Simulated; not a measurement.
# AgBr (Fm-3m): a series of runs, part 3 of 3

The steps go on from the part before.

## 5. Phonons, PBE

The input, input.yaml:

```yaml
crystal:
  lattice:
    - [0.0, 2.87015, 2.87015]
    - [2.87015, 0.0, 2.87015]
    - [2.87015, 2.87015, 0.0]
  atoms:
    - { symbol: Ag, position: [0.0, 0.0, 0.0] }
    - { symbol: Br, position: [0.5, 0.5, 0.5] }
hamiltonian:
  xc: pbe
  pseudopotentials: { kind: paw }
kpoints:
  mp_grid: { grid: [6, 6, 6] }
scf:
  occupations: { method: fixed }
phonons:
  method: dfpt
  dielectric: true
  rigid_motions: translations
  qmesh: [2, 2, 2]
  temperatures: { t_max: 1000, t_step: 100 }
  qpath:
    path:
      - [[0.0, 0.0, 0.0], [0.5, 0.0, 0.5], [0.5, 0.25, 0.75], [0.375, 0.375, 0.75], [0.0, 0.0, 0.0], [0.5, 0.5, 0.5], [0.625, 0.25, 0.625], [0.5, 0.25, 0.75], [0.5, 0.5, 0.5], [0.375, 0.375, 0.75]]
      - [[0.625, 0.25, 0.625], [0.5, 0.0, 0.5]]
    npoints: 8
```

Potentials or basis: built-in PAW.

On the command line:

```sh
$ dft run input.yaml --threads 2 --pin off --max-ram 5632MiB --backend cpu --events-out ev --progress --plain --runs-dir out
```

The log of the run:

```text
Warning: RAYON_NUM_THREADS=2 ignored (pool sized by the plan → 2); use --threads N
Engine: dft, x86_64-unknown-linux-gnu
Pseudopotentials: kind: paw
Pseudopotential: Ag, paw, valence charge 19, recommended cutoff 420 eV (normal), Ag.paw
Pseudopotential: Br, paw, valence charge 7, recommended cutoff 420 eV (normal), Br.paw
Functional definition: PBE
  parameter kappa = 0.804
  parameter beta = 0.06672455060314922
  exchange = pbe_x(kappa = kappa, mu = beta*pi^2/3)
  correlation = pbe_c(beta = beta)
Crystal: 2 atoms, lattice volume = 47.287 Å³
Basis set: ecut = 420 eV, 941 PW (Γ), exchange–correlation on 60×60×60 points (8 copies of the dense FFT grid, shifted against one another)
Bands: 17, of which v1, the nominal top of the filled ones, is band 13 counted from 1 (12 counted from 0)
Symmetry: 48 space group operations
k-points: 30 of 216 (irreducible under 8 space group operations, time reversal used)
Non-local potential: Ag, projectors of the file, l = 0: 3, l = 1: 2, l = 2: 2, l = 3: 1
Non-local potential: Br, projectors of the file, l = 0: 2, l = 1: 2, l = 2: 2
PAW form: soft (Blöchl's): semilocal exchange-correlation on the pseudo side does not see the compensation charge
PAW one-centre angular grid: Ag, 590 points (default); XC on 64 Gauss nodes
PAW one-centre angular grid: Br, 110 points (default); XC on 64 Gauss nodes
Initial density: superposition of atomic densities (neutral atoms: chi_scale 0, normalization atom), corrected by the library's trained network
Initial wavefunctions: pseudopotential atomic-orbital guess
Functional: x = pbe(κ = 0.804, μ = 0.2195149727645171), c = pbe(β = 0.06672455060314922)
SCF iter   1: F=—  HF=-10374.345954 eV  |F-HF|=—  |Δ(HF+E_count)|=         —  Δρ=3.60e-4  dr2=2.81e-5  ethr=1.77e-3  ⟨swp⟩=5.0  Hψ=2125  notcnv=0  defer=54
[... 81 lines left out ...]
        -1.51991   -0.00000   -0.00000
         0.00000   -1.51991    0.00000
        -0.00000   -0.00000   -1.51991
  Z* charge neutrality: 1.822e-4 e pre-enforcement
  solved inside a basis spanned on kpoints, on 6×6×6 k-points, its susceptibility summed on 10×10×10: ε∞ is read to err by 1.6e-2, Z* by 2.0e-2 e (field_mesh: kpoints solves on kpoints); Z* is corrected for what the basis lacks
  optical modes at Γ without the LO–TO term, one row a degenerate level:
      ω (cm⁻¹)  modes    IR ((D/Å)²/amu)
         85.97      3             3.4833
  optical modes at Γ + LO–TO along q̂ = [1.0000, 0.0000, 0.0000]:
      ω (cm⁻¹)  modes    IR ((D/Å)²/amu)
         85.97      2             2.3222
        126.24      1             1.1611
  optical modes at Γ + LO–TO along q̂ = [0.0000, 1.0000, 0.0000]:
      ω (cm⁻¹)  modes    IR ((D/Å)²/amu)
         85.97      2             2.3222
        126.24      1             1.1611
  optical modes at Γ + LO–TO along q̂ = [0.0000, 0.0000, 1.0000]:
      ω (cm⁻¹)  modes    IR ((D/Å)²/amu)
         85.97      2             2.3222
        126.24      1             1.1611
--- Phonons (arbitrary-q DFPT): 3 irreducible q on the 2×2×2 mesh ---
  q = [0.0000, 0.0000, 0.0000] (star 1, of the zone-centre solve; hermiticity 2.30e-5, symmetrization 4.93e-13): -0.00 0.00 0.00 85.97 85.97 85.97
  q = [0.0000, 0.0000, -0.5000] (star 4, 2 solved perturbations on 68 of 216 k-point pairs; hermiticity 7.78e-13, symmetrization 5.01e-12): 38.76 38.76 65.12 65.12 97.12 130.98
  q = [0.0000, -0.5000, -0.5000] (star 3, 4 solved perturbations in 152 linear systems a pass and spin channel, the states on 46 of 216 k-point pairs; hermiticity 8.63e-6, symmetrization 7.42e-13): 28.36 28.36 44.49 109.59 109.59 133.14
  sum rule: each row above includes the acoustic sum rule's correction from the zone centre's row sums; it moved no ω² by more than (0.34 cm⁻¹)²
  mesh force constants: q→R imaginary residual 5.01e-17; ASR residual 3.858e-5 → 0.000e0 eV/Å²; symmetrization residual 2.665e-15 eV/Å²
  interpolated dispersion: 83 rows × 6 modes
  density of states and harmonic sums: on the 20×20×20 q-mesh, interpolated from the force constants of a 2×2×2 supercell (with the dipole–dipole term)
  largest difference from the sums on the solved wave vectors: F 7.90e-2 eV, S 1.11e-4 and C_V 3.23e-5 eV/K
  zero-point energy: 0.027576 eV/cell   skipped modes (ω ≤ 0): 3   left out of the sums: 6.25e-5 of the cell's modes: C_V's classical limit lies that fraction below 3 k_B per atom; for a crystal, a wire or a layer, F and S can be off by more, and a phonons.interpolated_qmesh denser along its periods is the remedy for the sampling
```

Run time: 30 s. Hardware: 2 threads of Intel Xeon Platinum 8259CL at 2.50GHz (Skylake/Cascade Lake), shared host; peak memory 0.59 GiB.

Results:

* Free energy: -10374.3476 eV
* Band gap on the k mesh: 0.67 eV, indirect (least direct gap 2.61 eV)
* Electronic dielectric tensor (diagonal): 6.13
* Born charges (mean of the diagonal): Ag +1.52; Br -1.52 e
* Highest phonon frequency, LO-TO splitting left out: 133 cm⁻¹
* Static dielectric tensor (diagonal): 13.21

Phonon frequencies in cm⁻¹ (negative: imaginary):
```csv
q point,frequencies
"(0.000, 0.000, 0.000)",0 0 0 86 86 86
"(0.000, 0.000, -0.500)",39 39 65 65 97 131
"(0.000, -0.500, -0.500)",28 28 44 110 110 133
```

Electronic dielectric tensor:
```
6.13 0.00 0.00
0.00 6.13 0.00
0.00 0.00 6.13
```

Born effective charge tensors (e):
atom 1, Ag
```
1.52 0.00 0.00
0.00 1.52 0.00
0.00 0.00 1.52
```
atom 2, Br
```
-1.52  0.00  0.00
 0.00 -1.52  0.00
 0.00  0.00 -1.52
```

Static dielectric tensor, electrons and zone-centre modes:
```
13.21  0.00  0.00
 0.00 13.21  0.00
 0.00  0.00 13.21
```

Caveat: the gap is small at this level, which inflates the dielectric constant; the q mesh is small, so phonon branches between its points and thermal values are rough.

## 6. Elastic constants, PBE

The input, input.yaml:

```yaml
crystal:
  lattice:
    - [0.0, 2.87015, 2.87015]
    - [2.87015, 0.0, 2.87015]
    - [2.87015, 2.87015, 0.0]
  atoms:
    - { symbol: Ag, position: [0.0, 0.0, 0.0] }
    - { symbol: Br, position: [0.5, 0.5, 0.5] }
hamiltonian:
  xc: pbe
  pseudopotentials: { kind: paw }
kpoints:
  mp_grid: { grid: [6, 6, 6] }
scf:
  occupations: { method: fixed }
output:
  forces: true
  stress: true
elastic:
  mode: relaxed_ion
  stencil: two_point
```

Potentials or basis: built-in PAW.

On the command line:

```sh
$ dft run input.yaml --threads 2 --pin off --max-ram 5632MiB --backend cpu --events-out ev --progress --plain --runs-dir out
```

Wall time 4.9 s (2 threads of Intel Xeon Platinum 8259CL at 2.50GHz (Skylake/Cascade Lake), shared host); peak memory 0.4 GiB.

The run converged. Its results:

| Quantity | Value |
| --- | --- |
| Free energy | -10374.3476 eV |
| Pressure | 2.3 GPa |
| Band gap on the k mesh | 0.67 eV, indirect (least direct gap 2.61 eV) |
| Elastic constants C11, C12, C44 | 75, 39, 6 GPa |
| Voigt bulk modulus | 51 GPa |

Levels at points of the mesh, in eV from the valence-band top:
| k point | band 9 | band 10 | band 11 | band 12 | band 13 | band 14 | band 15 | band 16 | band 17 |
| --- | --- | --- | --- | --- | --- | --- | --- | --- | --- |
| (0.00, 0.00, 0.00) | -2.80 | -2.80 | -1.93 | -1.93 | -1.93 | 0.67 | 9.92 | 9.92 | 9.92 |
| (0.00, 0.00, -0.50) | -2.49 | -2.49 | -2.15 | 0.00 | 0.00 | 3.73 | 6.60 | 6.77 | 6.77 |
| (0.00, -0.50, -0.50) | -2.84 | -2.64 | -2.39 | -2.39 | -2.29 | 1.60 | 7.06 | 9.07 | 11.05 |

Elastic tensor in Voigt notation (GPa, in the Cartesian axes of the cell as first typed):
```
75 39 39  0  0  0
39 75 39  0  0  0
39 39 75  0  0  0
 0  0  0  6  0  0
 0  0  0  0  6  0
 0  0  0  0  0  6
```

A k mesh can miss the band edges. As with any semilocal functional, this PBE gap is likely too small.

## 7. Born charges and dielectric tensor, PBE

Edit input.yaml of step 6 so:

```diff
@@ -12,3 +12,3 @@
 kpoints:
-  mp_grid: { grid: [6, 6, 6] }
+  mp_grid: { grid: [8, 8, 8] }
 scf:
@@ -16,6 +16,4 @@
 output:
-  forces: true
-  stress: true
-elastic:
-  mode: relaxed_ion
-  stencil: two_point
+  eigenvalues: true
+dielectric:
+  method: response
```

Potentials or basis: built-in PAW.

On the command line:

```sh
$ dft run input.yaml --threads 2 --pin off --max-ram 5632MiB --backend cpu --events-out ev --progress --plain --runs-dir out
```

The log of the run:

```text
Warning: RAYON_NUM_THREADS=2 ignored (pool sized by the plan → 2); use --threads N
Engine: dft, x86_64-unknown-linux-gnu
Pseudopotentials: kind: paw
Pseudopotential: Ag, paw, valence charge 19, recommended cutoff 420 eV (normal), Ag.paw
Pseudopotential: Br, paw, valence charge 7, recommended cutoff 420 eV (normal), Br.paw
Functional definition: PBE
  parameter kappa = 0.804
  parameter beta = 0.06672455060314922
  exchange = pbe_x(kappa = kappa, mu = beta*pi^2/3)
  correlation = pbe_c(beta = beta)
Crystal: 2 atoms, lattice volume = 47.287 Å³
Basis set: ecut = 420 eV, 941 PW (Γ), exchange–correlation on 60×60×60 points (8 copies of the dense FFT grid, shifted against one another)
Bands: 17, of which v1, the nominal top of the filled ones, is band 13 counted from 1 (12 counted from 0)
Symmetry: 48 space group operations
k-points: 59 of 512 (irreducible under 8 space group operations, time reversal used)
Non-local potential: Ag, projectors of the file, l = 0: 3, l = 1: 2, l = 2: 2, l = 3: 1
Non-local potential: Br, projectors of the file, l = 0: 2, l = 1: 2, l = 2: 2
PAW form: soft (Blöchl's): semilocal exchange-correlation on the pseudo side does not see the compensation charge
PAW one-centre angular grid: Ag, 590 points (default); XC on 64 Gauss nodes
PAW one-centre angular grid: Br, 110 points (default); XC on 64 Gauss nodes
Initial density: superposition of atomic densities (neutral atoms: chi_scale 0, normalization atom), corrected by the library's trained network
Initial wavefunctions: pseudopotential atomic-orbital guess
Functional: x = pbe(κ = 0.804, μ = 0.2195149727645171), c = pbe(β = 0.06672455060314922)
SCF iter   1: F=—  HF=-10374.347181 eV  |F-HF|=—  |Δ(HF+E_count)|=         —  Δρ=3.82e-4  dr2=4.09e-5  ethr=1.77e-3  ⟨swp⟩=5.0  Hψ=4174  notcnv=0  defer=105
preconditioner: auto → none  [insulator: Δε(μ)=0.669 eV  Ē_g=10.605 eV  n_scr=14 (ndim 8)  ℏωp=22.9 eV  f_vac=0.022  ε∞_Penn≈5.7]
SCF iter   2: F=—  HF=-10374.348818 eV  |F-HF|=—  |Δ(HF+E_count)|=   1.64e-3  Δρ=2.35e-4  dr2=1.29e-5  ethr=1.57e-7  ⟨swp⟩=4.3  Hψ=3331  notcnv=0  defer=118
SCF iter   3: F=—  HF=-10374.348851 eV  |F-HF|=—  |Δ(HF+E_count)|=   3.27e-5  Δρ=1.45e-4  dr2=8.07e-6  ethr=4.97e-8  ⟨swp⟩=2.0  Hψ=1782  notcnv=0  defer=107
SCF iter   4: F=—  HF=-10374.348840 eV  |F-HF|=—  |Δ(HF+E_count)|=   1.06e-5  Δρ=3.81e-5  dr2=2.55e-7  ethr=3.10e-8  ⟨swp⟩=2.3  Hψ=1494  notcnv=0  defer=36
SCF iter   5: F=—  HF=-10374.348862 eV  |F-HF|=—  |Δ(HF+E_count)|=   2.17e-5  Δρ=1.37e-5  dr2=7.77e-8  ethr=9.80e-10  ⟨swp⟩=2.0  Hψ=1722  notcnv=0  defer=2
SCF iter   6: F=—  HF=-10374.348862 eV  |F-HF|=—  |Δ(HF+E_count)|=   1.55e-8  Δρ=2.70e-6  dr2=2.78e-9  ethr=2.99e-10  ⟨swp⟩=2.0  Hψ=1478  notcnv=0  defer=2
SCF iter   7: F=-10374.348862 eV  HF=-10374.348862 eV  |F-HF|=0.00e0  |Δ(HF+E_count)|=   2.45e-9  Δρ=1.63e-7  dr2=6.51e-12  ethr=1.00e-12  ⟨swp⟩=4.4  Hψ=4180  notcnv=0
SCF 1 converged in 7 iterations: F = -10374.348862 eV  dr2 = 6.51e-12
DFPT response loops at Γ: preconditioner auto → none (the input reference at scf.mixing.eps_inf says where Resta's filter doesn't serve); β = 0.50; Broyden in place of MSR1
── the response to a field inside a basis, on 8×8×8 k-points: an SCF that follows is theirs, and a resumed run solves both again ──
Bands: 14, of which v1, the nominal top of the filled ones, is band 13 counted from 1 (12 counted from 0)
k-points: 60 of 512 (irreducible under 12 space group operations)
Initial density: handed on by an earlier stage of this run
Initial wavefunctions: pseudopotential atomic-orbital guess (no wavefunctions were taken with the density)
Eigensolver: Dense (60 Hₖ)
SCF iter   1: F=—  HF=-10374.345777 eV  |F-HF|=—  |Δ(HF+E_count)|=         —  Δρ=3.76e-4  dr2=7.47e-6  ethr=1.00e-1
preconditioner: auto → none  [insulator: Δε(μ)=0.982 eV  Ē_g=7.609 eV  n_scr=14 (ndim 8)  ℏωp=22.9 eV  f_vac=0.022  ε∞_Penn≈10.1]
SCF iter   2: F=—  HF=-10374.345790 eV  |F-HF|=—  |Δ(HF+E_count)|=   1.30e-5  Δρ=1.88e-4  dr2=2.88e-6  ethr=2.87e-8
SCF iter   3: F=—  HF=-10374.345795 eV  |F-HF|=—  |Δ(HF+E_count)|=   5.47e-6  Δρ=7.27e-5  dr2=1.66e-6  ethr=1.11e-8
SCF iter   4: F=-10374.345795 eV  HF=-10374.345795 eV  |F-HF|=3.78e-10  |Δ(HF+E_count)|=   2.33e-7  Δρ=1.14e-5  dr2=2.63e-8  ethr=6.39e-9
SCF 1 converged in 4 iterations: F = -10374.345795 eV  dr2 = 2.63e-8
DFPT response loops at Γ: mixed as the last ones told, above
SCF converged after 7 iterations
Free energy (F): -10374.348862 eV
Harris-Foulkes:  -10374.348862 eV  (|F-HF|=0.00e0)
Internal energy: -10374.348862 eV  (E = F + TS)
E sigma→0 (E₀):  -10374.348862 eV
Fermi energy:    8.207844 eV
--- Per-component energies (eV) ---
  E_band       = -361.616454
  E_kinetic    = 661.708133
  E_local      = -3325.087802  (includes V_loc(G=0)·N_el)
  E_nonlocal   = 153.893007
  E_hartree    = 1456.077959
  E_xc         = -447.555046
  E_vxc        = -336.076943  (∫ρ·V_xc dr)
  E_paw        = -6152.066918  (= ΣΔE_a)
  E_vpaw       = -428.209222  (= ΣTr[D̂ρ^β])
  E_aug_tail   = 0.000319  (compensation charges beyond the density's cutoff)
  E_ewald      = -2721.318514
  E_smearing   = -0.000000  (= −TS)
  E_closure    = 0.000000  (closes the sum)
  Σ components = -10374.348862   (vs F -10374.348862, Δ=0.00e0)
--- Band table (eV; the first three rows and the last of 59) ---
  k-point 0: bands = ["-81.8887", "-45.4195", "-45.4195", "-45.4195", "-6.8760", "5.4096", "5.4096", "5.4100", "5.4100", "5.4100", "6.2729", "6.2729", "6.2729", "8.8802", "18.1310", "18.1310", "18.1310"]
  k-point 1: bands = ["-81.8887", "-45.4197", "-45.4195", "-45.4195", "-6.8150", "5.0099", "5.0099", "5.0559", "5.4529", "5.4529", "5.9270", "6.7419", "6.7419", "9.7280", "16.7865", "17.7618", "17.7618"]
  k-point 2: bands = ["-81.8887", "-45.4203", "-45.4196", "-45.4196", "-6.6613", "4.0524", "4.4943", "4.4943", "5.5594", "5.5594", "5.8954", "7.4383", "7.4383", "11.0857", "15.3659", "16.4441", "16.4441"]
  k-point 58: bands = ["-81.8887", "-45.4206", "-45.4206", "-45.4201", "-6.3649", "3.9998", "4.2545", "4.2545", "5.8213", "5.8330", "5.9179", "5.9179", "6.6760", "11.9947", "15.3537", "15.8835", "15.8835"]
--- Dielectric response (ions clamped): 3 representative field directions + reference, inside a basis on a mesh of 512 k-points (Σ response iterations 15) ---
  ε∞ (high-frequency dielectric tensor):
        6.129005     0.000000    -0.000000
        0.000000     6.129005     0.000000
       -0.000000     0.000000     6.129005
  Born effective charges Z* (e; rows j = field, columns β = displacement):
    site 0:
         1.51995   -0.00000   -0.00000
         0.00000    1.51995    0.00000
        -0.00000    0.00000    1.51995
    site 1:
        -1.51995    0.00000    0.00000
        -0.00000   -1.51995   -0.00000
         0.00000   -0.00000   -1.51995
  Z* charge neutrality: 4.262e-5 e pre-enforcement
  solved inside a basis spanned on kpoints, on 8×8×8 k-points, its susceptibility summed on 12×12×12: ε∞ is read to err by 1.6e-2, Z* by 1.9e-2 e (field_mesh: kpoints solves on kpoints); Z* is corrected for what the basis lacks
```

It took 23 s on 2 threads of Intel Xeon Platinum 8259CL at 2.50GHz (Skylake/Cascade Lake), shared host; peak memory 0.58 GiB.

Results:

```
Free energy                             : -10374.3489 eV
Band gap on the k mesh                  : 0.67 eV, indirect (least direct gap 2.61 eV)
Electronic dielectric tensor (diagonal) : 6.13
Born charges (mean of the diagonal)     : Ag +1.52; Br -1.52 e
```

Levels at points of the mesh, in eV from the valence-band top:
```tsv
k point	band 9	band 10	band 11	band 12	band 13	band 14	band 15	band 16	band 17
(0.00, 0.00, 0.00)	-2.80	-2.80	-1.93	-1.93	-1.93	0.67	9.92	9.92	9.92
(0.00, 0.00, -0.50)	-2.49	-2.49	-2.15	0.00	0.00	3.73	6.60	6.77	6.77
(0.00, -0.50, -0.50)	-2.84	-2.64	-2.39	-2.39	-2.29	1.60	7.06	9.06	11.05
(-0.50, 0.00, -0.50)	-2.84	-2.64	-2.39	-2.39	-2.29	1.60	7.06	9.06	11.05
```

Electronic dielectric tensor:
```
6.13 0.00 0.00
0.00 6.13 0.00
0.00 0.00 6.13
```

Born effective charge tensors (e):
atom 1, Ag
```
1.52 0.00 0.00
0.00 1.52 0.00
0.00 0.00 1.52
```
atom 2, Br
```
-1.52  0.00  0.00
 0.00 -1.52  0.00
 0.00  0.00 -1.52
```

Caveat: the gap is small at this level, which inflates the dielectric constant.

## 8. Summary

```tsv
task	level	k mesh	q mesh	points for each segment of the path	atoms under strain	gap on the mesh (eV)	pressure (GPa)
phonons	LDA	6 × 6 × 6	2 × 2 × 2	8	-	0.38	-
elastic constants	LDA	6 × 6 × 6	-	-	relaxed	0.38	-4.2
Born charges and dielectric tensor	LDA	8 × 8 × 8	-	-	-	0.38	-
phonons	PBE	6 × 6 × 6	2 × 2 × 2	8	-	0.67	-
elastic constants	PBE	6 × 6 × 6	-	-	relaxed	0.67	2.3
Born charges and dielectric tensor	PBE	8 × 8 × 8	-	-	-	0.67	-
```

Alike in all rows: potentials or basis built-in PAW; no spin polarisation; cell as given; cutoff (eV) 420; smearing fixed.

On the cell as given the gap runs from 0.38 eV (LDA) to 0.67 eV (PBE); the meshes differ, which moves gaps too.

Caveats: the gap is small at this level, which inflates the dielectric constant (some runs); the PAW data sets come from PBE, with cores solved anew for the run's functional, which leaves a small shift of forces and pressure (some runs); some modes are imaginary (some runs); the cell is more than 3 GPa from zero pressure, which shifts response properties (some runs).

Total energies depend on the potentials used, so only differences within one code and one set of settings carry meaning.

## 9. Against experiment

Step 2. Against the measured high-frequency dielectric constant of AgBr, 4.62 (a printed reference work, monograph), the calculated 6.58 is off by +42.5 %. So large a miss can be the level of theory's own, or it may mean another phase, state or a wrong row.

Step 4. Against the measured high-frequency dielectric constant of AgBr, 4.62 (a printed reference work, monograph), the calculated 6.58 is off by +42.4 %. So large a miss can be the level of theory's own, or it may mean another phase, state or a wrong row.

Step 5. Measured high-frequency dielectric constant of AgBr: 4.62 (a printed reference work, monograph). This calculation gives 6.13 (+32.7 %). So large a miss can be the level of theory's own, or it may mean another phase, state or a wrong row.

Step 7. Measured high-frequency dielectric constant of AgBr: 4.62 (a printed reference work, monograph). This calculation gives 6.13 (+32.7 %). So large a miss can be the level of theory's own, or it may mean another phase, state or a wrong row.
